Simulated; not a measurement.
# Relaxed lattice of MnGa$_{4}$ against the functional

Method: plane-wave DFT with PAW (420 eV, 500 eV for r²SCAN). Each run relaxes cell and atoms to zero pressure from this start:

```xyz
5
Lattice="-2.7719 2.7719 2.7719 2.7719 -2.7719 2.7719 2.7719 2.7719 -2.7719" Properties=species:S:1:pos:R:3 pbc="T T T"
Mn    0.0000    0.0000    0.0000
Ga    1.3859    1.3859   -1.3859
Ga    1.3859   -1.3859    1.3859
Ga   -1.3859    1.3859    1.3859
Ga    1.3859    1.3859    1.3859
```

```
Γ-centred k-mesh                                : 10×10×10
occupation rule                                 : Gaussian smearing, 0.1 eV
list of starting moments (μB, in atom order)    : 1.26 0 0 0 0
check for lower electronic states after the SCF : on
```

Lengths are those of the conventional cell, space group Im-3m.

Order by relaxed volume, smallest first.
A. r2SCAN
B. PBEsol
C. LDA
D. PBE

C (16.18 Å³/atom), B (16.72 Å³/atom), A (17.06 Å³/atom), D (17.53 Å³/atom).

| functional | a (Å) | volume (Å³/atom) | gap on mesh (eV) |
| --- | --- | --- | --- |
| LDA | 5.449 | 16.18 | metal |
| PBEsol | 5.510 | 16.72 | metal |
| PBE | 5.596 | 17.53 | metal |
| r2SCAN | 5.546 | 17.06 | metal |

Cost: 4 runs of about 10 core-minutes in all, on Arm Neoverse V1 (shared hosts).